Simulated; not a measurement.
The system is LuC2.

```
Lu C
1.0
    -1.78296    1.78296    3.02895
     1.78296   -1.78296    3.02895
     1.78296    1.78296   -3.02895
Lu C
1 2
Direct
  0.00000 0.00000 0.00000
  0.39206 0.39206 0.00000
  0.60794 0.60794 0.00000
```

The cell comes from a database or a generator and needn't be the stable form of this composition.

| Quantity | Value |
| --- | --- |
| Program | unnamed code |
| Task | relaxation of cell and atoms |
| Functional | PBEsol |
| Dispersion | D4 |
| Potentials or basis | built-in PAW |
| Cutoff | 420 eV (not typed: the program's choice for these potentials) |
| k mesh | 10 × 10 × 10 |
| Occupations | fermi-dirac, width 0.05 eV |
| Spin | no spin polarisation |

At the start: volume 12.84 Å³/atom.

Problem. How do energy, volume and symmetry change on relaxing?

Solution. It ends after 8 steps and the volume is 12.14 Å³/atom (-5.4 %); space group I4/mmm (No. 139, to 0.05 Å).

The path:
| step | energy change (eV) | largest force (eV/Å) | volume (Å³) |
| --- | --- | --- | --- |
| 1 | 0.0000 | 0.0159 | 38.52 |
| 2 | -0.0249 | 0.1510 | 34.99 |
| 3 | -0.0480 | 0.0268 | 36.58 |
| 4 | -0.0485 | 0.0127 | 36.46 |
| 5 | -0.0485 | 0.0011 | 36.45 |
| 6 | -0.0454 | 0.0001 | 36.45 |
| 7 | -0.0455 | 0.0001 | 36.42 |
| 8 | -0.0454 | 0.0001 | 36.42 |

Final structure:
```
CELL_PARAMETERS angstrom
-1.74474 1.74474 2.99083
1.74474 -1.74474 2.99083
1.74474 1.74474 -2.99083
ATOMIC_POSITIONS crystal
Lu 0.00000 0.00000 0.00000
C 0.39092 0.39092 0.00000
C 0.60908 0.60908 0.00000
```

Caveat: the plane-wave basis is chosen anew once the cell has moved, so the energies of steps on either side of that aren't comparable; the pressure holds a Pulay correction of +0.3 GPa for the finite cutoff; pairwise dispersion overbinds metals, which lowers pressure and volume; the PAW data sets come from PBE, with cores solved anew for the run's functional, which leaves a small shift of forces and pressure.

The PBEsol+D4 cell relaxation behind this (3 atoms in its input) took 22 s (wall time) on 2 threads of Arm Neoverse V2, with a peak memory of 0.38 GiB. The command was `dft run input.yaml --threads 2 --pin off --max-ram 5632MiB --backend cpu --events-out ev --progress --plain --runs-dir out`. The host was shared, and the program was a development build.
